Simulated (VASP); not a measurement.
# SiO2 (P3_221) in VASP: settings compared

Aim: see how the results for SiO2 move with the level of theory and the settings. Levels: r2SCAN, LDA, PBE. Tasks: optical spectrum, band structure.

Everything below comes from runs of VASP 6.6.1. Logs are shortened: lines on timing, memory, paths and dates and some standing lists are left out, and cuts for length are marked.

### 1 Starting point

It takes space group P3_221 (No. 154, trigonal). The conventional cell has a = 4.917 Å, b = 4.917 Å, c = 5.432 Å, α = 90.00°, β = 90.00°, γ = 120.00°. Si (site symmetry 2) has 4 O at 1.61 to 1.62 Å as nearest neighbours. O (site symmetry 1) is surrounded by 2 Si at 1.61 to 1.62 Å.

The cell comes from a database or a generator and needn't be the stable form of this composition.

### 2 Optical spectrum, r2SCAN

INCAR reads:

```
PREC = Accurate
ENCUT = 520
EDIFF = 1E-7
ISMEAR = 0
SIGMA = 0.1
LREAL = False
LASPH = True
NELM = 80
ALGO = Normal
ISIF = 2
LWAVE = False
LCHARG = False
METAGGA = R2SCAN
LMIXTAU = True
LOPTICS = True
NBANDS = 48
NEDOS = 1000
CSHIFT = 0.1
```

SiO2.cif reads:

```cif
data_SiO2
_cell_length_a 4.91655781
_cell_length_b 4.91655781
_cell_length_c 5.43162525
_cell_angle_alpha 90.00000000
_cell_angle_beta 90.00000000
_cell_angle_gamma 120.00000000
_space_group_name_H-M_alt 'P3_221'
_space_group_name_Hall 'P 32 2"'
_space_group_IT_number 154
loop_
_space_group_symop_operation_xyz
'x,y,z'
'-y,x-y,z+2/3'
'-x+y,-x,z+1/3'
'y,x,-z'
'x-y,-y,-z+1/3'
'-x,-x+y,-z+2/3'
loop_
_atom_site_label
_atom_site_type_symbol
_atom_site_symmetry_multiplicity
_atom_site_Wyckoff_symbol
_atom_site_fract_x
_atom_site_fract_y
_atom_site_fract_z
_atom_site_occupancy
Si1 Si 3 a 0.4687982300 0.0000000000 0.6666666667 1
O1 O 6 c 0.7314397900 0.1445383600 0.4521804000 1
```

KPOINTS reads:

```
Automatic mesh
0
Gamma
  6 6 5
```

POSCAR reads:

```
Si O 
 1.0000000000000000
     4.9165578099999996    0.0000000000000000    0.0000000000000000
    -2.4582789049999989    4.2578639626347856    0.0000000000000000
     0.0000000000000000    0.0000000000000000    5.4316252499999997
 Si  O  
   3   6
Cartesian
  2.3048735990206759  0.0000000000000000  3.6210835001810540
 -1.1524367995103375  1.9960790892639733  1.8105417501810537
  1.3058421054896623  2.2617848733708121  0.0000000001810542
  3.2408504107179636  0.6154246742623332  2.4560744781950996
  2.7631592026140743  2.4989464484158219  0.6455327281950993
  1.3708271016679618  1.1434928399566304  4.2666162281950992
 -1.0874518033320373  3.1143711226781550  2.9755507718049001
  0.7825715057179644  3.6424392883724526  4.7860925218049006
  0.3048802976140749  1.7589175142189637  1.1650090218049001
```

Potentials or basis: VASP PAW PBE potentials, release 64 (Si, O).

Run with:

```sh
ase convert -i cif -o vasp SiO2.cif POSCAR
cat potpaw_PBE.64/Si/POTCAR potpaw_PBE.64/O/POTCAR > POTCAR
mpirun -np 1 vasp_std > vasp.out
```

OUTCAR:

```text
PREC = Accurate
   ENCUT = 520
   EDIFF = 1E-7
   ISMEAR = 0
   LREAL = False
   LASPH = True
   NELM = 80
   ISIF = 2
   METAGGA = R2SCAN

 ion  position               nearest neighbor table
   1  0.469  0.000  0.667-   6 1.61   7 1.61   8 1.62   4 1.62   3 3.06   3 3.06   2 3.06   2 3.06

   2  0.000  0.469  0.333-   4 1.61   9 1.61   7 1.62   5 1.62   3 3.06   3 3.06   1 3.06   1 3.06

   3  0.531  0.531  0.000-   5 1.61   8 1.61   9 1.62   6 1.62   1 3.06   1 3.06   2 3.06   2 3.06

   4  0.731  0.145  0.452-   2 1.61   1 1.62
   5  0.855  0.587  0.119-   3 1.61   2 1.62
   6  0.413  0.269  0.786-   1 1.61   3 1.62
   7  0.145  0.731  0.548-   1 1.61   2 1.62
   8  0.587  0.855  0.881-   3 1.61   1 1.62
   9  0.269  0.413  0.214-   2 1.61   3 1.62

  LATTYP: Found a hexagonal cell.
 ALAT       =     4.9165578100
 C/A-ratio  =     1.1047617988

  Lattice vectors:

 A1 = (   4.9165578100,   0.0000000000,   0.0000000000)
 A2 = (  -2.4582789050,   4.2578639626,   0.0000000000)
 A3 = (   0.0000000000,   0.0000000000,   5.4316252500)

Analysis of symmetry for initial positions (statically):
=====================================================================
 Subroutine PRICEL returns:
 Original cell was already a primitive cell.

 Routine SETGRP: Setting up the symmetry group for a
 hexagonal supercell.

 Subroutine GETGRP returns: Found  6 space group operations
 (whereof  2 operations were pure point group operations)
 out of a pool of 24 trial point group operations.

The static configuration has the point symmetry C_2 .
 The point group associated with its full space group is D_3 .

Analysis of symmetry for dynamics (positions and initial velocities):
=====================================================================
 Subroutine PRICEL returns:
 Original cell was already a primitive cell.

 Routine SETGRP: Setting up the symmetry group for a
 hexagonal supercell.

 Subroutine GETGRP returns: Found  6 space group operations
 (whereof  2 operations were pure point group operations)
 out of a pool of 24 trial point group operations.

The dynamic configuration has the point symmetry C_2 .
 The point group associated with its full space group is D_3 .

 Subroutine INISYM returns: Found  6 space group operations
 (whereof  2 operations are pure point group operations),
 and found     1 'primitive' translations

----------------------------------------------------------------------------------------

                                     Primitive cell

  volume of cell :     113.7058

  direct lattice vectors                    reciprocal lattice vectors
     4.916557810  0.000000000  0.000000000     0.203394334  0.117429773  0.000000000
    -2.458278905  4.257863963  0.000000000     0.000000000  0.234859547  0.000000000
     0.000000000  0.000000000  5.431625250     0.000000000  0.000000000  0.184106958

  length of vectors
     4.916557810  4.916557810  5.431625250     0.234859547  0.234859547  0.184106958

  position of ions in fractional coordinates (direct lattice)
     0.468798230  0.000000000  0.666666667
     0.000000000  0.468798230  0.333333333
     0.531201770  0.531201770  0.000000000
     0.731439790  0.144538360  0.452180400
     0.855461640  0.586901430  0.118847067
     0.413098570  0.268560210  0.785513733
     0.144538360  0.731439790  0.547819600
     0.586901430  0.855461640  0.881152933
     0.268560210  0.413098570  0.214486267

  ion indices of the primitive-cell ions
   primitive index   ion index
[... 88 lines left out ...]
   ISYM   =      2    0-nonsym 1-usesym 2-fastsym
   POTIM  = 0.5000    time-step for ionic-motion
   TEBEG  =    0.0;   TEEND  =   0.0 temperature during run
   PSTRESS=    0.0 pullay stress
   NELECT =      48.0000    total number of electrons
   NUPDOWN=      -1.0000    fix difference up-down
   EMIN   =  10.00;   EMAX   =-10.00  energy-range for DOS
   EFERMI =   0.00;   METHOD = LEGACY
   ISMEAR =     0;   SIGMA  =   0.10  broadening in eV -4-tet -1-fermi 0-gaus
   EFERMI_NEDOS =   21; number of points for ismear=-14 and -15
   IALGO  =     38    algorithm
   IMIX   =      4    mixing-type and parameters
     AMIX     =   0.40;   BMIX     =  1.00
     AMIX_MAG =   1.60;   BMIX_MAG =  1.00
  volume/ion in A,a.u.               =      12.63        85.26
  Fermi-wavevector in a.u.,A,eV,Ry     =   1.228083  2.320740 20.520137  1.508187
  Thomas-Fermi vector in A             =   2.363022
   LORBIT       =      0    0 simple, 1 ext, 2 COOP (PROOUT), +10 PAW based schemes
   METAGGA = R2SCAN    functional components
   LHFCALC =     F    Hartree Fock is set to
   AEXX    =    0.0000 exact exchange contribution
   IVDW    =     0    specifies the selected vdW correction
   LEPSILON=     F    determine dielectric tensor
   LRPA    =     F    only Hartree local field effects (RPA)
 non-spin polarized calculation
 Gauss-broadening in eV      SIGMA  =   0.10
  energy-cutoff  :      520.00
  volume of cell :      113.71
 maximum number of plane-waves:      3081
 NGX is ok and might be reduce to    40
   NGX = 19   NGY = 19   NGZ = 21

 number of electron      48.0000003 magnetization

 Free energy of the ion-electron system (eV)
  ---------------------------------------------------
  ext. energy  EPLUGINS =         0.00000000
  ---------------------------------------------------
  free energy    TOTEN  =       -89.42974558 eV

  energy without entropy =      -89.42974558  energy(sigma->0) =      -89.42974558

 E-fermi :   1.0132     XC(G=0):  -9.6944

 val. band max:        0.5950587348   @ k =   0.3333   0.3333   0.0000
 cond. band min:       7.1965857363   @ k =   0.0000   0.0000   0.0000
 fundamental gap:      6.6015270015
 Fermi energy:         1.0131527923

 k-point     1 :       0.0000    0.0000    0.0000
  band No.  band energies     occupation
      1     -19.7918      2.00000
      2     -18.2946      2.00000
      3     -18.2946      2.00000
      4     -17.6624      2.00000
      5     -17.6362      2.00000
      6     -17.6362      2.00000
[... 925 lines left out ...]
     35      14.0207      0.00000
     36      14.7735      0.00000

 [... further k-points ...]

 [bands above 36 left out]

------------------------ aborting loop because EDIFF is reached ----------------------------------------

  FORCE on cell =-STRESS in cart. coord.  units (eV):
  Direction    XX          YY          ZZ          XY          YZ          ZX
  --------------------------------------------------------------------------------------
  -------------------------------------------------------------------------------------
  Total        0.2626161      0.2626161      0.0946290      0.0000000      0.0000000      0.0000000
  in kB        3.7004048      3.7004048      1.3333749      0.0000000      0.0000000      0.0000000
  external PRESSURE =       2.9113948 kB  Pullay stress =       0.0000000 kB

 VOLUME and BASIS-vectors are now :
 -----------------------------------------------------------------------------
  energy-cutoff  :      520.00
  volume of cell :      113.71
      direct lattice vectors                 reciprocal lattice vectors
     4.916557810  0.000000000  0.000000000     0.203394334  0.117429773  0.000000000
    -2.458278905  4.257863963  0.000000000     0.000000000  0.234859547  0.000000000
     0.000000000  0.000000000  5.431625250     0.000000000  0.000000000  0.184106958

 POSITION                                       TOTAL-FORCE (eV/Angst)
 -----------------------------------------------------------------------------------
      2.30487      0.00000      3.62108         0.015710     -0.000000      0.000000
     -1.15244      1.99608      1.81054        -0.007855      0.013605      0.000000
      1.30584      2.26178      0.00000        -0.007855     -0.013605      0.000000
      3.24085      0.61542      2.45607        -0.003759     -0.006031     -0.018747
      2.76316      2.49895      0.64553         0.007102     -0.000240     -0.018747
      1.37083      1.14349      4.26662        -0.003344      0.006271     -0.018747
     -1.08745      3.11437      2.97555        -0.003344     -0.006271      0.018747
      0.78257      3.64244      4.78609        -0.003759      0.006031      0.018747
      0.30488      1.75892      1.16501         0.007102      0.000240      0.018747
 -----------------------------------------------------------------------------------
    total drift:                               -0.000029     -0.000050      0.000001

  FREE ENERGIE OF THE ION-ELECTRON SYSTEM (eV)
  ---------------------------------------------------
  free  energy   TOTEN  =       -89.4297455844 eV

  energy  without entropy=      -89.4297455843  energy(sigma->0) =      -89.42974558

 electrical conductivity sigma (Mega S m-1) (frequency dependency in vasprun.xml)
  --------------------------------------------------------------------------------------
       0.000       0.000       0.000
       0.000       0.000       0.000
       0.000      -0.000       0.000

  frequency dependent IMAGINARY DIELECTRIC FUNCTION (independent particle, no local field effects) density-density
     E(ev)      X         Y         Z        XY        YZ        ZX
  --------------------------------------------------------------------------------------------------------------
     0.00000     0.00000     0.00000     0.00000     0.00000     0.00000     0.00000
     0.50370     0.00072     0.00072     0.00074    -0.00000     0.00000     0.00000
     1.00739     0.00146     0.00146     0.00149    -0.00000     0.00000     0.00000
     1.51109     0.00223     0.00223     0.00228    -0.00000     0.00000     0.00000
     2.01479     0.00305     0.00305     0.00312    -0.00000     0.00000     0.00000
     2.51849     0.00395     0.00395     0.00404    -0.00000     0.00000     0.00000
[... 92 lines left out ...]
    49.36234     0.00060     0.00060     0.00062    -0.00000     0.00000     0.00000
    49.86603     0.00058     0.00058     0.00060    -0.00000     0.00000     0.00000

  frequency dependent      REAL DIELECTRIC FUNCTION (independent particle, no local field effects) density-density
     E(ev)        X           Y           Z          XY          YZ          ZX
  --------------------------------------------------------------------------------------------------------------
     0.00000     2.22490     2.22490     2.25083     0.00000     0.00000     0.00000
     0.50370     2.22671     2.22671     2.25269     0.00000     0.00000     0.00000
     1.00739     2.23218     2.23218     2.25829     0.00000     0.00000     0.00000
     1.51109     2.24144     2.24144     2.26777     0.00000     0.00000    -0.00000
     2.01479     2.25470     2.25470     2.28135     0.00000     0.00000    -0.00000
     2.51849     2.27227     2.27227     2.29935     0.00000     0.00000    -0.00000
[... 92 lines left out ...]
    49.36234     0.87163     0.87163     0.86775    -0.00000    -0.00000     0.00000
    49.86603     0.87462     0.87462     0.87084    -0.00000    -0.00000     0.00000

  frequency dependent IMAGINARY DIELECTRIC FUNCTION (independent particle, no local field effects) current-current
     E(ev)      X         Y         Z        XY        YZ        ZX
  --------------------------------------------------------------------------------------------------------------
     0.00000     4.86423     4.86423     4.96722     0.00000    -0.00000    -0.00000
     0.50370     0.48785     0.48785     0.49818     0.00000    -0.00000    -0.00000
     1.00739     0.24611     0.24611     0.25133     0.00000    -0.00000    -0.00000
     1.51109     0.16655     0.16655     0.17009     0.00000    -0.00000    -0.00000
     2.01479     0.12761     0.12761     0.13033     0.00000    -0.00000    -0.00000
     2.51849     0.10499     0.10499     0.10724     0.00000    -0.00000    -0.00000
[... 92 lines left out ...]
    49.36234     0.00008     0.00008     0.00009     0.00000     0.00000     0.00000
    49.86603     0.00008     0.00008     0.00008     0.00000     0.00000     0.00000

  frequency dependent      REAL DIELECTRIC FUNCTION (independent particle, no local field effects) current-current
     E(ev)        X           Y           Z          XY          YZ          ZX
  --------------------------------------------------------------------------------------------------------------
     0.00000     2.22475     2.22475     2.25068     0.00000     0.00000     0.00000
     0.50370     2.22654     2.22654     2.25251     0.00000     0.00000     0.00000
     1.00739     2.23201     2.23201     2.25811     0.00000     0.00000     0.00000
     1.51109     2.24126     2.24126     2.26759     0.00000     0.00000     0.00000
     2.01479     2.25452     2.25452     2.28116     0.00000     0.00000     0.00000
     2.51849     2.27209     2.27209     2.29916     0.00000     0.00000     0.00000
[... 92 lines left out ...]
    49.36234     0.87164     0.87164     0.86776    -0.00000    -0.00000    -0.00000
    49.86603     0.87462     0.87462     0.87084    -0.00000    -0.00000    -0.00000
```

Wall time 8.3 min (1 thread of Intel Xeon Platinum 8488C (Sapphire Rapids), shared host); peak memory 0.4 GiB.

What came out:

| Item | Value |
| --- | --- |
| Free energy | -89.4297 eV |
| Pressure | 0.3 GPa |
| Largest force | 0.020 eV/Å |
| Band gap on the k mesh | 6.60 eV, indirect (least direct gap 6.91 eV) |

Forces on the atoms (eV/Å):
```
Si   0.016  0.000  0.000
Si  -0.008  0.014  0.000
Si  -0.008 -0.014  0.000
O   -0.004 -0.006 -0.019
O    0.007  0.000 -0.019
O   -0.003  0.006 -0.019
O   -0.003 -0.006  0.019
O   -0.004  0.006  0.019
O    0.007  0.000  0.019
```

Stress tensor (GPa, compression positive):
```
0.37 0.00 0.00
0.00 0.37 0.00
0.00 0.00 0.13
```

Dielectric function (mean over the directions given):
| energy (eV) | real part | imaginary part |
| --- | --- | --- |
| 0.25 | 2.23 | 0.00 |
| 0.76 | 2.24 | 0.00 |
| 1.26 | 2.25 | 0.00 |
| 1.76 | 2.26 | 0.00 |
| 2.27 | 2.27 | 0.00 |
| 2.77 | 2.29 | 0.00 |
| 3.27 | 2.32 | 0.01 |
| 3.78 | 2.35 | 0.01 |
| 4.28 | 2.39 | 0.01 |
| 4.79 | 2.43 | 0.01 |
| 5.29 | 2.49 | 0.01 |
| 5.79 | 2.56 | 0.02 |
| 6.30 | 2.65 | 0.02 |
| 6.80 | 2.76 | 0.03 |
| 7.30 | 2.92 | 0.04 |
| 7.81 | 3.16 | 0.08 |
| 8.31 | 3.49 | 0.26 |
| 8.81 | 3.51 | 0.77 |
| 9.32 | 3.80 | 0.84 |
| 9.82 | 3.95 | 1.43 |
| 10.38 | 3.82 | 2.47 |
| 10.88 | 3.04 | 2.89 |
| 11.38 | 2.27 | 2.77 |
| 11.89 | 1.75 | 2.51 |
| 12.39 | 1.85 | 2.16 |
| 12.89 | 1.64 | 2.36 |
| 13.40 | 1.49 | 2.22 |
| 13.90 | 1.36 | 2.12 |
| 14.41 | 1.46 | 2.03 |
| 14.91 | 1.56 | 1.99 |
| 15.41 | 1.45 | 2.47 |
| 15.92 | 1.15 | 2.29 |
| 16.42 | 0.99 | 2.52 |
| 16.92 | 0.45 | 2.54 |
| 17.43 | 0.34 | 2.08 |
| 17.93 | 0.15 | 1.99 |
| 18.44 | 0.12 | 1.95 |
| 18.94 | -0.04 | 1.81 |
| 19.44 | -0.13 | 1.58 |
| 20.00 | -0.26 | 1.37 |

Caveat: spectra need much finer meshes, so this one isn't converged; independent-particle spectra lack excitons; the PAW data sets were made with another functional, which shifts forces and pressure a little; an odd mesh through Γ misses points on the zone boundary, where band edges often lie. r2SCAN opens gaps a little over a GGA but as a rule still falls short of measured ones.

(Part 1 of 3 ends here.)
